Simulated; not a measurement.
A sound run on TiFe (Pm-3m), total moment held at 0.6 μB (DFT, PBE, PAW with the program's default frozen-core files, scalar-relativistic):

```yaml
crystal:
  lattice:
    - [2.976, 0.0, 0.0]
    - [0.0, 2.976, 0.0]
    - [0.0, 0.0, 2.976]
  atoms:
    - { symbol: Ti, position: [0.5, 0.5, 0.5] }
    - { symbol: Fe, position: [0.0, 0.0, 0.0], spin: 0.6 }
magnetization:
  spin_polarized: true
  initial_magnetization: 0.6
  spin_locking: { lock_magnetization: hard }
kpoints:
  mp_grid: { grid: [13, 13, 13] }
scf:
  occupations: { method: fermi_dirac, width: 0.05 }
  lower_state_search: "off"
hamiltonian:
  xc: pbe
  pseudopotentials: { kind: paw }
output:
  forces: true
  stress: true
  eigenvalues: true
```

It converged in 16 iterations. Site moments (μB): Ti1 -0.28, Fe2 1.00. Cell moment 0.60 μB. Pressure -0.64 GPa.

The input is then changed, output keys apart:

```diff
+  initial_density: { chi_scale: 0.0 }
```

**Question.** What does the program do with it?

**Answer.** The calculation finished and met its thresholds. Free energy -6980.8680 eV against -6980.8680 eV, cell moment 0.60 μB, pressure -0.64 GPa. The change did no harm here: the energy is that of the sound run to 1 meV per atom.
```
Warning: output.stress: scf.convergence.dr2_threshold = 1e-7 eV (the SCF's general default) is looser than the 2e-10 eV advised for a printed stress (1e-10 eV for each atom of the cell: 2). What an SCF threshold leaves in a stress goes as its square root, and in the free energy as the threshold itself, and one threshold admits the most on a small cell: of the crystals measured, under no hybrid fun …
Engine: dft
Pseudopotentials: kind: paw
Pseudopotential: Ti, paw, valence charge 12, recommended cutoff 420 eV (normal), Ti.paw
Pseudopotential: Fe, paw, valence charge 16, recommended cutoff 420 eV (normal), Fe.paw
Functional definition: PBE
  parameter kappa = 0.804
  parameter beta = 0.06672455060314922
  exchange = pbe_x(kappa = kappa, mu = beta*pi^2/3)
  correlation = pbe_c(beta = beta)
Crystal: 2 atoms, lattice volume = 26.357 Å³
Basis set: ecut = 420 eV, 485 PW (Γ), exchange–correlation on 40×40×40 points (8 copies of the dense FFT grid, shifted against one another)
Bands: 19, of which v1, the nominal top of the filled ones, is band 14 counted from 1 (13 counted from 0)
Symmetry: 48 space group operations
Space group: Pm-3m (ITA 221), of the structure as read, at distance tolerance 3.0e-5 Å
Magnetic group: BNS 221.92 (UNI 1594), of the structure as read, at distance tolerance 3.0e-5 Å
k-points: 84 of 2197
Non-local potential: Ti, projectors of the file, l = 0: 3, l = 1: 2, l = 2: 3, l = 3: 1
Non-local potential: Fe, projectors of the file, l = 0: 3, l = 1: 2, l = 2: 3, l = 3: 1
PAW form: soft (Blöchl's): semilocal exchange-correlation on the pseudo side does not see the compensation charge
[...]
  E_aug_tail   = 0.000898  (compensation charges beyond the density's cutoff)
  E_ewald      = -3490.710198
  E_smearing   = -0.017436  (= −TS)
  E_closure    = 0.000000  (closes the sum)
  Σ components = -6980.867965   (vs F -6980.867965, Δ=0.00e0)
--- Forces (eV/Å), atoms counted from 1 ---
  atom   1  Ti     0.00000000    -0.00000000    -0.00000000
  atom   2  Fe    -0.00000000    -0.00000000     0.00000000
  max |Σ_I F_I| component: 1.58e-29 eV/Å
--- Stress (GPa, compression-positive) ---
       -0.640006      -0.000000       0.000000
       -0.000000      -0.640006       0.000000
        0.000000       0.000000      -0.640006
  P = ⅓ Tr σ = -0.6400 GPa (-6.400 kbar)
--- Band table (eV; the first three rows and the last of 168) ---
  k-point 0 ↑: bands = ["-70.3443", "-39.6186", "-36.3930", "-36.3930", "-36.3930", "-15.7308", "-15.7308", "-15.7308", "9.6572", "13.2027", "13.2027", "15.7431", "15.7431", "15.7431", "18.1891", "18.1891", "20.2595", "20.2595", "20.2595"]
  k-point 1 ↑: bands = ["-70.3442", "-39.6173", "-36.3945", "-36.3928", "-36.3928", "-15.7495", "-15.7297", "-15.7297", "9.7771", "13.2552", "13.2614", "15.7328", "15.7328", "15.7656", "18.1246", "18.2135", "20.0869", "20.0869", "20.2302"]
  k-point 2 ↑: bands = ["-70.3437", "-39.6137", "-36.3986", "-36.3922", "-36.3922", "-15.8008", "-15.7264", "-15.7264", "10.1288", "13.4092", "13.4215", "15.7063", "15.7063", "15.8297", "17.9371", "18.2684", "19.6609", "19.6609", "20.1476"]
  k-point 83 ↓: bands = ["-69.1795", "-39.7941", "-35.2949", "-35.2948", "-35.2948", "-16.2415", "-16.2415", "-16.2413", "14.9530", "15.0795", "15.0795", "15.2937", "15.2937", "15.3174", "17.8537", "17.8537", "20.3280", "20.3280", "25.0807"]
```

Run times: of two timed runs behind this (inputs of 2 atoms), the shorter needed 5.6 s of wall time and the longer 5.7 s, on one thread of Arm Neoverse V2. Launch command: `dft run input.yaml --threads 1 --pin off --max-ram 3072MiB --backend cpu --events-out ev --progress --plain --runs-dir out`. The hosts were shared, and the program was a development build.
